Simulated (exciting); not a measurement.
# AlP (F-43m) in exciting: notebook

Aim: see how the results for AlP move with the level of theory and the settings. Levels: PBE, PBEsol, LDA. Tasks: single point.

Program: exciting sodium. These are calculated values, not measurements. Logs are shortened: lines on timing, memory, paths and dates and some standing lists are left out, and cuts for length are marked.

**Measured values to compare with.**

A printed reference work, data compilation reports, for a bulk crystal of AlP at 4.2 K: band gap 2.505 eV (indirect).

The runs below are set against these values where they give the same quantity.

## 1. Starting point

The structure is cubic, space group F-43m (No. 216). Conventional cell: a = 5.451 Å, b = 5.451 Å, c = 5.451 Å, α = 90.00°, β = 90.00°, γ = 90.00°. P (site symmetry -43m) has 4 Al at 2.36 Å as nearest neighbours. Al (site symmetry -43m) is surrounded by 4 P at 2.36 Å.

## 2. Single point, PBE

The input, input.xml:

```xml
<input>
  <title>AlP</title>
  <structure speciespath="./" tshift="false">
    <crystal scale="1">
      <basevect>7.283834187460 0.000000000000 0.000000000000</basevect>
      <basevect>3.641917093730 6.307985443296 0.000000000000</basevect>
      <basevect>3.641917093730 2.102661814369 5.947225710135</basevect>
    </crystal>
    <species speciesfile="P.xml" rmt="2">
      <atom coord="0.750000000000 0.750000000000 0.750000000000"/>
    </species>
    <species speciesfile="Al.xml" rmt="2">
      <atom coord="0.000000000000 0.000000000000 0.000000000000"/>
    </species>
  </structure>
  <groundstate do="fromscratch" ngridk="8 8 8" rgkmax="7.5" gmaxvr="14" lmaxapw="10" lmaxmat="10" lmaxvr="8" xctype="GGA_PBE" stype="Gaussian" swidth="0.00073499" nempty="10" ValenceRelativity="iora*" epsengy="1e-05" epspot="1e-05" maxscl="60" tforce="true" outputlevel="high"/>
</input>
```

Potentials or basis: all-electron LAPW+lo, shipped species files, valence relativity iora*.

The run is started by

```console
> OMP_NUM_THREADS=1 exciting_smp
```

INFO.OUT:

```text
================================================================================
EXCITING SODIUM started
[... 10 lines left out ...]

 Lattice vectors (cartesian) :
      7.2838341875      0.0000000000      0.0000000000
      3.6419170937      6.3079854433      0.0000000000
      3.6419170937      2.1026618144      5.9472257101

 Reciprocal lattice vectors (cartesian) :
      0.8626205849     -0.4980342269     -0.3521633791
      0.0000000000      0.9960684538     -0.3521633791
      0.0000000000      0.0000000000      1.0564901373

 Unit cell volume                           :     273.2531357440
 Brillouin zone volume                      :       0.9077671250

 Species :    1 (P)
     parameters loaded from                 :    P.xml
     name                                   :    phosphorus
     nuclear charge                         :     -15.00000000
     electronic charge                      :      15.00000000
     atomic mass                            :   56461.71408000
     muffin-tin radius                      :       2.00000000
     # of radial points in muffin-tin       :     300

     atomic positions (lattice) :
       1 :   0.75000000  0.75000000  0.75000000

 Species :    2 (Al)
     parameters loaded from                 :    Al.xml
     name                                   :    aluminium
     nuclear charge                         :     -13.00000000
     electronic charge                      :      13.00000000
     atomic mass                            :   49184.33493000
     muffin-tin radius                      :       2.00000000
     # of radial points in muffin-tin       :     300

     atomic positions (lattice) :
       1 :   0.00000000  0.00000000  0.00000000

 Total number of atoms per unit cell        :       2

 Spin treatment                             :    spin-unpolarised

 Number of Bravais lattice symmetries       :      48
 Number of crystal symmetries               :      24

 k-point grid                               :       8    8    8
 Total number of k-points                   :      43
 k-point set is reduced with crystal symmetries

 R^MT_min * |G+k|_max (rgkmax)              :       7.50000000
 Species with R^MT_min                      :       1 (P)
 Maximum |G+k| for APW functions            :       3.75000000
[... 50 lines left out ...]
+ SCF iteration number :    1                                                  +
++++++++++++++++++++++++++++++++++++++++++++++++++++++++++++++++++++++++++++++++
 Total energy                               :      -586.77319260
 _______________________________________________________________
 Fermi energy                               :         0.16890666
 Kinetic energy                             :       585.79714979
 Coulomb energy                             :     -1130.61701438
 Exchange energy                            :       -40.86801669
 Correlation energy                         :        -1.08531133
 Sum of eigenvalues                         :      -320.73863281
 Effective potential energy                 :      -906.53578261
 Coulomb potential energy                   :      -852.35012477
 xc potential energy                        :       -54.18565784
 Hartree energy                             :       188.98830829
 Electron-nuclear energy                    :     -1230.32674135
[... 520 lines left out ...]
 RMS change in effective potential (target) :  0.184615E-09  ( 0.100000E-04)
 Absolute change in total energy   (target) :  0.125341E-07  ( 0.100000E-04)
 Charge distance                   (target) :  0.436253E-09  ( 0.100000E-04)
 Abs. change in max-nonIBS-force   (target) :   0.00000      ( 0.500000E-04)

++++++++++++++++++++++++++++++++++++++++++++++++++++++++++++++++++++++++++++++++
| Convergency criteria checked for the last 2 iterations                       +
| Convergence targets achieved. Performing final SCF iteration                 +
++++++++++++++++++++++++++++++++++++++++++++++++++++++++++++++++++++++++++++++++
 Total energy                               :      -584.96688088
 _______________________________________________________________
 Fermi energy                               :         0.18659296
 Kinetic energy                             :       586.69099249
 Coulomb energy                             :     -1129.79075264
 Exchange energy                            :       -40.77886857
 Correlation energy                         :        -1.08825216
 Sum of eigenvalues                         :      -319.88459132
 Effective potential energy                 :      -906.57558380
 Coulomb potential energy                   :      -852.50276203
 xc potential energy                        :       -54.07282178
 Hartree energy                             :       188.00940929
 Electron-nuclear energy                    :     -1228.52158061
 Nuclear-nuclear energy                     :       -89.27858132
 Madelung energy                            :      -703.53937162
 Core-electron kinetic energy               :         0.00000000
[... 14 lines left out ...]
 Estimated fundamental gap                  :         0.05795576
        valence-band maximum at    1      0.0000  0.0000  0.0000
     conduction-band minimum at   27      0.5000  0.5000  0.0000

++++++++++++++++++++++++++++++++++++++++++++++++++++++++++++++++++++++++++++++++
+ Self-consistent loop stopped                                                 +
++++++++++++++++++++++++++++++++++++++++++++++++++++++++++++++++++++++++++++++++
 STATE.OUT is written

--------------------------------------------------------------------------------
- Writing atomic positions and forces                                          -
--------------------------------------------------------------------------------

 Atomic positions (lattice) :
 atom     1   P  :     0.75000000    0.75000000    0.75000000
 atom     2  Al  :     0.00000000    0.00000000    0.00000000

 Total atomic forces including IBS (cartesian) :
 atom     1   P  :    -0.00000000   -0.00000000   -0.00000000
 atom     2  Al  :     0.00000000    0.00000000    0.00000000

 Atomic force components including IBS (cartesian) :
 atom     1   P  :    -0.00000000   -0.00000000    0.00000000   HF force
                 :     0.00000000    0.00000000    0.00000000   core correction
                 :    -0.00000000   -0.00000000   -0.00000000   IBS correction
 atom     2  Al  :     0.00000000    0.00000000   -0.00000000   HF force
                 :    -0.00000000   -0.00000000   -0.00000000   core correction
                 :     0.00000000    0.00000000    0.00000000   IBS correction

********************************************************************************
* Groundstate module stopped                                                   *
********************************************************************************

================================================================================
| EXCITING SODIUM stopped                                                      =
================================================================================
```

Wall time 52 s (1 thread of Intel Xeon Platinum 8488C (Sapphire Rapids), shared host); peak memory 0.14 GiB.

What came out:

| Item | Value |
| --- | --- |
| Free energy | -15917.7597 eV |
| Band gap on the k mesh | 1.58 eV, indirect (least direct gap 3.34 eV) |
| All electrons inside the program's atomic spheres | P 12.86; Al 10.91 (radii P 2.0, Al 2.0 bohr) |

Levels at points of the mesh, in eV from the valence-band top:
```csv
k point,band 4,band 5,band 6,band 7,band 8,band 9,band 10,band 11
"(0.00, 0.00, 0.00)",-11.53,0.00,0.00,0.00,3.34,4.57,4.57,4.57
"(0.50, 0.00, 0.00)",-9.84,-5.55,-0.77,-0.77,2.83,4.82,4.82,8.29
"(0.50, 0.50, 0.00)",-9.17,-5.32,-2.11,-2.11,1.58,2.47,11.11,11.11
```

## 3. Single point, PBE

The input, input.xml:

```xml
<input>
  <title>AlP</title>
  <structure speciespath="./" tshift="false">
    <crystal scale="1">
      <basevect>0.000000000000 5.150448552668 5.150448552668</basevect>
      <basevect>5.150448552668 0.000000000000 5.150448552668</basevect>
      <basevect>5.150448552668 5.150448552668 0.000000000000</basevect>
    </crystal>
    <species speciesfile="P.xml" rmt="2">
      <atom coord="0.750000000000 0.750000000000 0.750000000000"/>
    </species>
    <species speciesfile="Al.xml" rmt="2">
      <atom coord="0.000000000000 0.000000000000 0.000000000000"/>
    </species>
  </structure>
  <groundstate do="fromscratch" ngridk="8 8 8" rgkmax="7.5" gmaxvr="14" lmaxapw="10" lmaxmat="10" lmaxvr="8" xctype="GGA_PBE" stype="Gaussian" swidth="0.00073499" nempty="10" ValenceRelativity="iora*" epsengy="1e-05" epspot="1e-05" maxscl="60" tforce="true" outputlevel="normal"/>
  <properties>
    <chargedensityplot>
      <plot3d>
        <box grid="20 20 20">
          <origin coord="0 0 0"/>
          <point coord="1 0 0"/>
          <point coord="0 1 0"/>
          <point coord="0 0 1"/>
        </box>
      </plot3d>
    </chargedensityplot>
    <elfplot>
      <plot3d>
        <box grid="20 20 20">
          <origin coord="0 0 0"/>
          <point coord="1 0 0"/>
          <point coord="0 1 0"/>
          <point coord="0 0 1"/>
        </box>
      </plot3d>
    </elfplot>
    <exccplot>
      <plot3d>
        <box grid="20 20 20">
          <origin coord="0 0 0"/>
          <point coord="1 0 0"/>
          <point coord="0 1 0"/>
          <point coord="0 0 1"/>
        </box>
      </plot3d>
    </exccplot>
  </properties>
</input>
```

Potentials or basis: all-electron LAPW+lo, shipped species files, valence relativity iora*.

The run is started by

```console
> OMP_NUM_THREADS=1 exciting_smp
```

Run time: 61 s. Hardware: 1 thread of Intel Xeon Platinum 8488C (Sapphire Rapids), shared host; peak memory 0.14 GiB.

It converged, with:

```yaml
Free_energy: -15917.7598 eV
Band_gap_on_the_k_mesh: 1.58 eV, indirect (least direct gap 3.34 eV)
All_electrons_inside_the_program's_atomic_spheres: P 12.86; Al 10.91 (radii P 2.0, Al 2.0 bohr)
```

Levels at points of the mesh, in eV from the valence-band top:
```tsv
k point	band 4	band 5	band 6	band 7	band 8	band 9	band 10	band 11
(0.00, 0.00, 0.00)	-11.53	0.00	0.00	0.00	3.34	4.57	4.57	4.57
(0.50, 0.00, 0.00)	-9.84	-5.55	-0.77	-0.77	2.83	4.82	4.82	8.29
(0.50, 0.50, 0.00)	-9.17	-5.32	-2.11	-2.11	1.58	2.47	11.11	11.11
```

## 4. Single point, PBEsol

Changes to input.xml since step 3:

```diff
@@ -15,3 +15,3 @@
   </structure>
-  <groundstate do="fromscratch" ngridk="8 8 8" rgkmax="7.5" gmaxvr="14" lmaxapw="10" lmaxmat="10" lmaxvr="8" xctype="GGA_PBE" stype="Gaussian" swidth="0.00073499" nempty="10" ValenceRelativity="iora*" epsengy="1e-05" epspot="1e-05" maxscl="60" tforce="true" outputlevel="normal"/>
+  <groundstate do="fromscratch" ngridk="8 8 8" rgkmax="7.5" gmaxvr="14" lmaxapw="10" lmaxmat="10" lmaxvr="8" xctype="GGA_PBE_SOL" stype="Gaussian" swidth="0.00367493" nempty="10" ValenceRelativity="iora*" epsengy="1e-05" epspot="1e-05" maxscl="60" tforce="true" outputlevel="normal"/>
   <properties>
```

The run is started by

```console
> OMP_NUM_THREADS=1 exciting_smp
```

Run time: 53 s. Hardware: 1 thread of Intel Xeon Platinum 8488C (Sapphire Rapids), shared host; peak memory 0.14 GiB.

Results (log left out):

* Free energy: -15889.0819 eV
* Band gap on the k mesh: 1.44 eV, indirect (least direct gap 3.23 eV)
* All electrons inside the program's atomic spheres: P 12.85; Al 10.91 (radii P 2.0, Al 2.0 bohr)

Levels at points of the mesh, in eV from the valence-band top:
| k point | band 4 | band 5 | band 6 | band 7 | band 8 | band 9 | band 10 | band 11 |
| --- | --- | --- | --- | --- | --- | --- | --- | --- |
| (0.00, 0.00, 0.00) | -11.55 | 0.00 | 0.00 | 0.00 | 3.23 | 4.51 | 4.51 | 4.51 |
| (0.50, 0.00, 0.00) | -9.84 | -5.60 | -0.77 | -0.77 | 2.75 | 4.75 | 4.75 | 8.10 |
| (0.50, 0.50, 0.00) | -9.17 | -5.36 | -2.13 | -2.13 | 1.44 | 2.37 | 11.03 | 11.03 |

## 5. Single point, LDA

The input, input.xml:

```xml
<input>
  <title>AlP</title>
  <structure speciespath="./" tshift="false">
    <crystal scale="1">
      <basevect>0.000000000000 5.150448552668 5.150448552668</basevect>
      <basevect>5.150448552668 0.000000000000 5.150448552668</basevect>
      <basevect>5.150448552668 5.150448552668 0.000000000000</basevect>
    </crystal>
    <species speciesfile="P.xml" rmt="2">
      <atom coord="0.750000000000 0.750000000000 0.750000000000"/>
    </species>
    <species speciesfile="Al.xml" rmt="2">
      <atom coord="0.000000000000 0.000000000000 0.000000000000"/>
    </species>
  </structure>
  <groundstate do="fromscratch" ngridk="8 8 8" rgkmax="7.5" gmaxvr="14" lmaxapw="10" lmaxmat="10" lmaxvr="8" xctype="LDA_PW" stype="Gaussian" swidth="0.00073499" nempty="10" ValenceRelativity="iora*" epsengy="1e-05" epspot="1e-05" maxscl="60" tforce="true" outputlevel="low"/>
</input>
```

Potentials or basis: all-electron LAPW+lo, shipped species files, valence relativity iora*.

The run is started by

```console
> OMP_NUM_THREADS=1 exciting_smp
```

INFO.OUT:

```text
================================================================================
EXCITING SODIUM started
[... 10 lines left out ...]

 Lattice vectors (cartesian) :
      0.0000000000      5.1504485527      5.1504485527
      5.1504485527      0.0000000000      5.1504485527
      5.1504485527      5.1504485527      0.0000000000

 Reciprocal lattice vectors (cartesian) :
     -0.6099648645      0.6099648645      0.6099648645
      0.6099648645     -0.6099648645      0.6099648645
      0.6099648645      0.6099648645     -0.6099648645

 Unit cell volume                           :     273.2531366461
 Brillouin zone volume                      :       0.9077671220

 Species :    1 (P)
     parameters loaded from                 :    P.xml
     name                                   :    phosphorus

     atomic positions (lattice) :
       1 :   0.75000000  0.75000000  0.75000000

 Species :    2 (Al)
     parameters loaded from                 :    Al.xml
[... 241 lines left out ...]
| Convergency criteria checked for the last 2 iterations                       +
| Convergence targets achieved. Performing final SCF iteration                 +
++++++++++++++++++++++++++++++++++++++++++++++++++++++++++++++++++++++++++++++++
 Total energy                               :      -582.97332210
 _______________________________________________________________
 Fermi energy                               :         0.17769274
 DOS at Fermi energy (states/Ha/cell)       :         0.00000000
 Electron charge: Core leakage              :         0.00246251

 Estimated fundamental gap                  :         0.05296197
        valence-band maximum at    1      0.0000  0.0000  0.0000
     conduction-band minimum at   27      0.5000  0.5000  0.0000

++++++++++++++++++++++++++++++++++++++++++++++++++++++++++++++++++++++++++++++++
+ Self-consistent loop stopped                                                 +
++++++++++++++++++++++++++++++++++++++++++++++++++++++++++++++++++++++++++++++++
 STATE.OUT is written

--------------------------------------------------------------------------------
- Writing atomic positions and forces                                          -
--------------------------------------------------------------------------------

 Atomic positions (lattice) :
 atom     1   P  :     0.75000000    0.75000000    0.75000000
 atom     2  Al  :     0.00000000    0.00000000    0.00000000

 Total atomic forces including IBS (cartesian) :
 atom     1   P  :     0.00000000    0.00000000   -0.00000000
 atom     2  Al  :    -0.00000000    0.00000000    0.00000000

 Atomic force components including IBS (cartesian) :
 atom     1   P  :    -0.00000000    0.00000000   -0.00000000   HF force
                 :     0.00000000   -0.00000000    0.00000000   core correction
                 :     0.00000000   -0.00000000   -0.00000000   IBS correction
 atom     2  Al  :     0.00000000    0.00000000    0.00000000   HF force
                 :    -0.00000000    0.00000000   -0.00000000   core correction
                 :    -0.00000000    0.00000000    0.00000000   IBS correction

********************************************************************************
* Groundstate module stopped                                                   *
********************************************************************************

================================================================================
| EXCITING SODIUM stopped                                                      =
================================================================================
```

Wall time 48 s (1 thread of Intel Xeon Platinum 8488C (Sapphire Rapids), shared host); peak memory 0.14 GiB.

What came out:

```
Free energy            : -15863.5122 eV
Band gap on the k mesh : 1.44 eV, indirect (least direct gap 3.14 eV)
```

## 6. Overview

| level | smearing | outputlevel | gap on the mesh (eV) |
| --- | --- | --- | --- |
| PBE | gaussian 0.02 eV | high | 1.58 |
| PBE | gaussian 0.02 eV | normal | 1.58 |
| PBEsol | gaussian 0.1 eV | normal | 1.44 |
| LDA | gaussian 0.02 eV | low | 1.44 |

Alike in all rows: task single point; potentials or basis all-electron LAPW+lo, shipped species files, valence relativity iora*; no spin polarisation; cell as given; k mesh 8 × 8 × 8; rgkmax 7.5.

On the cell as given the gap runs from 1.44 eV (PBEsol) to 1.58 eV (PBE).

Compare energies only between runs with the same functional and basis.

## 7. Against experiment

Step 2. A measured gap of AlP is 2.505 eV (indirect; 4.2 K; a printed reference work, data compilation); the calculated 1.58 eV misses it by -0.93 eV. The value is that of PBE on a finite k mesh, which can miss the band edges, without temperature or zero-point motion. Semilocal functionals fall short of measured gaps as a rule.

Step 3. Measured gap of AlP: 2.505 eV (indirect; 4.2 K; a printed reference work, data compilation). This calculation gives 1.58 eV (-0.93 eV). The value is that of PBE on a finite k mesh, which can miss the band edges, without temperature or zero-point motion. Semilocal functionals fall short of measured gaps as a rule.

Step 4. Against the measured gap of AlP, 2.505 eV (indirect; 4.2 K; a printed reference work, data compilation), the calculated 1.44 eV is off by -1.07 eV. The value is that of PBEsol on a finite k mesh, which can miss the band edges, without temperature or zero-point motion. Semilocal functionals fall short of measured gaps as a rule.

Step 5. Against the measured gap of AlP, 2.505 eV (indirect; 4.2 K; a printed reference work, data compilation), the calculated 1.44 eV is off by -1.06 eV. The value is that of LDA on a finite k mesh, which can miss the band edges, without temperature or zero-point motion. Semilocal functionals fall short of measured gaps as a rule.
